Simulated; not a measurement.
**What is wrong with this input? (InGaAs₂)**

The input below was meant for crystalline InGaAs₂, with PBE, plane waves and PAW.

```yaml
crystal:
  lattice:
    - [2.1144150349, 1.2207580896, 6.9005105933]
    - [-2.1144150349, 1.2207580896, 6.9005105933]
    - [0.0, -2.4415161791, 6.9005105933]
  atoms:
    - { symbol: In, position: [0.624858, 0.624858, 0.624858] }
    - { symbol: Ga, position: [0.124789, 0.124789, 0.124789] }
    - { symbol: As, position: [0.00475, 0.00475, 0.00475] }
    - { symbol: As, position: [0.495604, 0.495604, 0.495604] }
basis:
  ecutwfc: 420
kpoints:
  mp_grid: { grid: [12, 12, 12] }
hamiltonian:
  xc: pbe
scf:
  occupations: { method: gaussian, width: 0.1 }
  max_iter: 12
  convergence: { dr2_threshold: "1e-19 eV" }
output:
  forces: true
  stress: true
  eigenvalues: true
```

Command:

```bash
dft run input.yaml --threads 1 --pin off --max-ram 2560MiB --backend cpu --events-out ev --progress --plain --runs-dir out
```

From the log (HF is the Harris–Foulkes energy, dr2 the density residual in eV):

```text
basis.fft_grid_basis auto: the FFT boxes are laid along the combinations [[1, 0, -1], [0, 1, -1], [0, 0, 1]] of the cell's own vectors, 4.229, 4.229 and 7.320 Å long. The dense box has 30×30×50 points. Along the cell's own vectors, as sized, it would have 50×50×50, 2.78 times as many. Of the 6 symmetry operations that the crystal satisfies within crystal.symmetry.tolerance (time reversal apart …
Pseudopotential: In, paw, valence charge 13, recommended cutoff 420 eV (normal)
Pseudopotential: Ga, paw, valence charge 13, recommended cutoff 420 eV (normal)
Pseudopotential: As, paw, valence charge 15, recommended cutoff 420 eV (normal)
Crystal: 4 atoms, lattice volume = 106.869 Å³
Basis set: ecut = 420 eV, 2093 PW (Γ), FFT grids on a1−a3, a2−a3, a3, exchange–correlation on 60×60×100 points (8 copies of the dense FFT grid, shifted against one another)
Bands: 34, of which v1, the nominal top of the filled ones, is band 28 counted from 1 (27 counted from 0)
Symmetry: 6 space group operations
Space group: R3m (ITA 160), of the structure as read, at distance tolerance 4.7e-5 Å
k-points: 189 of 1728 (time reversal used)
Initial density: superposition of atomic densities, corrected by the library's trained network
SCF iter   1: HF=-19094.220138 eV  Δρ=2.25e-3  dr2=1.46e-2
SCF iter   2: HF=-19094.214589 eV  Δρ=1.13e-3  dr2=2.79e-3
SCF iter   3: HF=-19094.214106 eV  Δρ=4.94e-4  dr2=3.56e-4
automatic band count: iteration 3 solves 33 bands in place of 34: the levels show a gap, and the empty bands left out lie too high to hold charge; the band table lists the bands solved (type scf.n_extra_bands for more)
SCF iter   4: HF=-19094.214021 eV  Δρ=2.22e-4  dr2=8.50e-5
   ...
SCF iter  10: HF=-19094.214083 eV  Δρ=2.98e-7  dr2=1.29e-10
SCF iter  11: HF=-19094.214083 eV  Δρ=1.09e-7  dr2=2.42e-11
SCF iter  12: HF=-19094.214083 eV  Δρ=6.11e-8  dr2=6.21e-12
automatic band count: iteration 12 solves 34 bands in place of 33: the SCF can't look for a level among the bands left out, or has no iteration left to take one in, so it keeps every band
Error: did not converge after 12 iterations: dr2 = 6.21e-12 (threshold 1.00e-19), under the density mixer `msr1`, which `scf.mixing.algorithm: auto` chose by the deck's other keys (type `scf.mixing.algorithm: msr1` to keep it); raise `scf.max_iter`, which need not help a stalled SCF …
```

Task: Why did this happen?

Result: The fault is an SCF threshold too tight for the iterations allowed. The residual can't fall so far within the iterations allowed. The cure is the default threshold.

The change to the input:

```diff
 scf:
-  max_iter: 12
-  convergence: { dr2_threshold: "1e-19 eV" }
```

With the mended input the run converges and gives a pressure of -0.09 GPa, a largest force of 0.058 eV/Å, no gap.

The mended run took 82 s on 1 thread of Arm Neoverse V1, with other jobs on the host, peak memory 0.69 GiB.